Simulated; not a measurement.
A plane-wave DFT run (scalar-relativistic PAW potentials unless the input names others): input and command.

```yaml
crystal:
  lattice:
    - [4.33712172, -0.02556582, -0.00100752]
    - [-0.02556582, 4.30681216, 0.04198]
    - [-0.00100752, 0.04198, 4.29115362]
  atoms:
    - { symbol: Tl, position: [0.0131777037, 0.0051476894, 0.0020271558], spin: 2.0 }
    - { symbol: I, position: [0.4868222963, 0.4948523106, 0.4979728442] }
basis:
  ecutwfc: 420
kpoints:
  mp_grid: { grid: [6, 6, 6] }
hamiltonian:
  xc: pbe
scf:
  occupations: { method: gaussian, width: 0.02 }
  max_iter: 60
output:
  forces: true
  eigenvalues: true
  stress: true
```

```bash
dft run input.yaml --threads 1 --pin off --max-ram 1331MiB --backend cpu --events-out ev --progress --plain --runs-dir out
```

**Question.** What will the program do with this input?

**Answer.** The program refuses it, because of a moment without spin polarisation (crystal.atoms[0].spin: not typed → 2.0). Without that key it is accepted.

Abridged log:
```
Error: inconsistent input (magnetization.spin_polarized): false but per-atom `spin:`, `per_species`, `initial_magnetization`, `magnetic_field`, or `spin_locking` is set
```